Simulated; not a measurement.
# Sensitivity of the gradients in K3NaSe2O8 to the input

Cell: a Materials Project structure (computed, not necessarily an observed phase).

Space group P-3m1 (No. 164); a = 5.8141, c = 7.4564 Å, γ = 120.00°.

```
site  Wyckoff  site symmetry       x       y       z
  K1       1b           -3m.  0.0000  0.0000  0.5000
  K2       2d            3m.  0.6667  0.3333  0.1612
  Na       1a           -3m.  0.0000  0.0000  0.0000
  Se       2d            3m.  0.6667  0.3333  0.7214
  O7       6i            .m.  0.3593  0.1797  0.8024
 O13       2d            3m.  0.3333  0.6667  0.4979
```

One atom of each set is listed.

Reference run. The numbers come from a DFT calculation (PBE, plane waves and PAW, scalar-relativistic, 420 eV cutoff, Γ-centred 5×5×4 k-points, Fermi–Dirac smearing 0.02 eV).

(1) The input is changed as follows: `basis.ecutwfc`: not typed → 30; `scf.max_iter`: not typed → 75. What happens to V_zz (10²¹ V/m²) and η?

Answers

(1) 

```json
{"site": "K1", "V_zz reference": "-1.76", "η reference": "0.00", "V_zz changed": "-5.41", "η changed": "0.00"}
{"site": "K2", "V_zz reference": "0.052", "η reference": "0.00", "V_zz changed": "-2.97", "η changed": "0.00"}
{"site": "Na", "V_zz reference": "-0.24", "η reference": "0.00", "V_zz changed": "-1.34", "η changed": "0.00"}
{"site": "Se", "V_zz reference": "-2.53", "η reference": "0.00", "V_zz changed": "6.77", "η changed": "0.00"}
{"site": "O7", "V_zz reference": "16.29", "η reference": "0.00", "V_zz changed": "8.67", "η changed": "0.03"}
{"site": "O13", "V_zz reference": "17.24", "η reference": "0.00", "V_zz changed": "9.26", "η changed": "0.00"}
```

The largest change of V_zz is on Se, from -2.53 to 6.77. Small gradients that grow severalfold: Na (-0.24 to -1.34), K2 (0.052 to -2.97). In per cent, |V_zz| changes by -47 to -46 on O (all sites that start above 2, bar those whose gradient vanishes or changes sign or whose main axis turns by over 40°). V_zz changes sign on Se (same axis), K2 (same axis). At these positions the changed run has forces up to 344.9 eV/Å, so its atoms aren't at their own equilibrium. Its pressure is -1249 GPa, against 4 GPa in the reference run. The gap closes in the changed run, so its gradients also hang on the k-mesh and the smearing. SCF iterations: 7 and 11. New warnings: cutoff below recommended. The changed input holds a cutoff far too low, so its numbers aren't properties of the crystal.

On the reference run: The largest force is 0.3 eV/Å, so the atoms aren't at the calculated equilibrium and relaxing them would move these values.

Cost: of two timed runs behind this (inputs of 14 atoms), the shorter needed 3.5 s of wall time and the longer 25 s, on one thread of Arm Neoverse V1. Launch command: `dft run input.yaml --threads 1 --pin off --max-ram 2560MiB --backend cpu --events-out ev --progress --plain --runs-dir out`. The hosts were shared, so the times are rough. The program was a development build.
